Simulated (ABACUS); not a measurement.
# Mg2Ge under changes of volume

One of the cells (21.621 Å³/atom); the others are scaled copies at fixed shape and fractional positions:

```
Ge Mg
1.0
     0.00000    3.18900    3.18900
     3.18900    0.00000    3.18900
     3.18900    3.18900    0.00000
Ge Mg
1 2
Direct
  0.00000 0.00000 0.00000
  0.75000 0.75000 0.75000
  0.25000 0.25000 0.25000
```

```yaml
Program: ABACUS 3.10.1
Functional: PBE
Potentials_or_basis: PseudoDojo NC SR 0.4.1 PBE standard
Cutoff: 1143 eV
Density_cutoff: 4572 eV
Basis: plane waves
k_mesh: 7 × 7 × 7
Occupations: fermi-dirac, width 0.05 eV
Spin: no spin polarisation
```

```tsv
volume (Å³/atom)	energy over the lowest point (meV/atom)	pressure (GPa)	gap on the mesh (eV)
20.324	25.61	5.0	0.22
20.756	?	?	?
21.188	6.28	2.3	0.26
21.621	1.67	1.1	0.27
22.053	0.00	0.1	0.29
22.486	1.00	-0.8	0.30
22.918	4.41	-1.7	0.32
```

What does the run at 20.756 Å³/atom give?

Energy over the lowest point 14.14 meV/atom; pressure 3.6 GPa; gap on the mesh 0.24 eV.

Worked out: A Birch-Murnaghan fit of order 3 (a polynomial in V^(-2/3)) to the other rows has its minimum at 22.10 Å³/atom with B0 = V·E''(V) = 50 GPa and B' = 4.1. It gives 14.15 meV/atom at 20.756 Å³/atom, against the run's 14.14, and -dE/dV = 3.6 GPa, against 3.6. A straight line through the other rows of the gap, of slope 0.807 eV per unit of ln V, gives 0.24 eV, against the run's 0.24.

Energies are extrapolated to zero smearing.

Caveats: an odd mesh through Γ misses points on the zone boundary, where band edges often lie. Spin-orbit coupling on Ge is left out.

Run times: 7 timed runs behind this (PBE equation of state; inputs of 3 atoms) took 9.1 to 13 s of wall time each (median 9.5 s), on 4 MPI ranks of Intel Xeon Platinum 8488C (Sapphire Rapids). Launch command: `OMP_NUM_THREADS=1 mpirun -np 4 abacus > log`. The hosts were shared with other jobs, which can slow a run.
